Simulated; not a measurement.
**TaO₂ (P4_2/mnm), a sublattice moved along a line**

Theory: DFT PBEsol, scalar-relativistic, plane waves, PAW. The runs took a 420 eV cutoff, a Γ-centred 10×10×16 mesh and Gaussian smearing (0.15 eV). Spin–orbit coupling is left out, which can shift energies with elements as heavy as these. No spin polarisation. Energies are free energies at this smearing, counted from the undisturbed cell; pressure is positive in compression.

The starting cell (relaxed at this level; it needn't be the usual structure):

```xyz
6
Lattice="4.9509 0.0000 0.0000 0.0000 4.9509 0.0000 0.0000 0.0000 2.8508" Properties=species:S:1:pos:R:3 pbc="T T T"
Ta    0.0000    0.0000    1.4254
Ta    2.4755    2.4755    0.0000
O     3.5322    1.4188    1.4254
O     1.4188    3.5322    1.4254
O     1.0567    1.0567    0.0000
O     3.8942    3.8942    0.0000
```

Every O atom is moved by x along the Cartesian unit vector (1.000, 0.000, 0.000); the cell and all other atoms stay fixed. The cell is metallic on the mesh throughout.

```csv
x (Å),ΔE (meV/cell),force along x on the moved atoms (eV/Å),pressure (GPa)
-0.5000,4357.5,19.40,37.4
-0.2500,965.3,7.82,9.9
0.0000,0.0,0.00,0.0
0.1250,244.0,-3.89,2.5
0.3125,?,-10.54,?
0.3750,2289.3,-13.57,21.7
0.4375,?,-16.57,?
```

By symmetry 0.5000 repeats -0.5000, -0.3750 repeats 0.3750, 0.2500 repeats -0.2500, -0.1250 repeats 0.1250 in energy; the slope of the energy along the path changes sign there.

(1) Give the withheld values.

## Answers

(1) ΔE (meV/cell) at x (Å) = 0.3125: 1536.8; pressure (GPa) at x (Å) = 0.3125: 15.2; ΔE (meV/cell) at x (Å) = 0.4375: 3231.9; pressure (GPa) at x (Å) = 0.4375: 29.1.

Cost: 7 of the runs behind this (PBEsol single point; inputs of 6 atoms) needed 2.8 to 40 s of wall time each (median 29 s), on 1 to 2 threads of AMD EPYC 9R45 (Zen 5) or Intel Xeon 6975P-C (Granite Rapids). Launch command of the longest: `dft run input.yaml --threads 1 --pin off --max-ram 2560MiB --backend cpu --events-out ev --progress --plain --runs-dir out`. The hosts were shared, so the times are rough. The program was a development build.
